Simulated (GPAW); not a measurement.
Crystal: InAg3.

```
In Ag
1.0
     4.14400    0.00000    0.00000
     0.00000    4.14400    0.00000
     0.00000    0.00000    4.14400
In Ag
1 3
Cartesian
  0.0000 0.0000 0.0000
  2.0720 2.0720 0.0000
  2.0720 0.0000 2.0720
  0.0000 2.0720 2.0720
```

```yaml
Program: GPAW 26.7.0
Task: relaxation of cell and atoms
Functional: PBEsol
Dispersion: D3(BJ)+ATM
Potentials_or_basis: PAW data sets generated in the run's folder for this functional
Cutoff: 600 eV
Basis: pw
k_mesh: 6 × 6 × 6
Occupations: fermi-dirac, width 0.05 eV
Spin: no spin polarisation
```

At the start: pressure -4.5 GPa; volume 17.79 Å³/atom.

Question: How do energy, volume and symmetry change on relaxing?

Answer: Over 4 steps the energy falls by 10.6 meV/atom and the volume is 17.08 Å³/atom (-4.0 %); space group Pm-3m (No. 221, to 0.05 Å).

Step by step:
| step | energy change (eV) | largest force (eV/Å) | pressure (GPa) | volume (Å³) |
| --- | --- | --- | --- | --- |
| 1 | 0.0000 | 0.0000 | -4.54 | 71.16 |
| 2 | -0.0102 | 0.0000 | -4.00 | 70.78 |
| 3 | -0.0421 | 0.0000 | 0.35 | 68.11 |
| 4 | -0.0423 | 0.0000 | -0.02 | 68.32 |

Final structure:
```
In Ag
1.0
     4.08798    0.00000    0.00000
     0.00000    4.08798    0.00000
     0.00000    0.00000    4.08798
In Ag
1 3
Direct
  0.00000 0.00000 0.00000
  0.50000 0.50000 0.00000
  0.50000 0.00000 0.50000
  0.00000 0.50000 0.50000
```

Caveat: the real-space grid changes only in steps as the cell moves; pairwise dispersion overbinds metals, which lowers pressure and volume.

The GPAW run behind this (4 atoms in its input) took 2.8 min on one thread of Arm Neoverse V1. The host was shared with other jobs, which can slow a run.
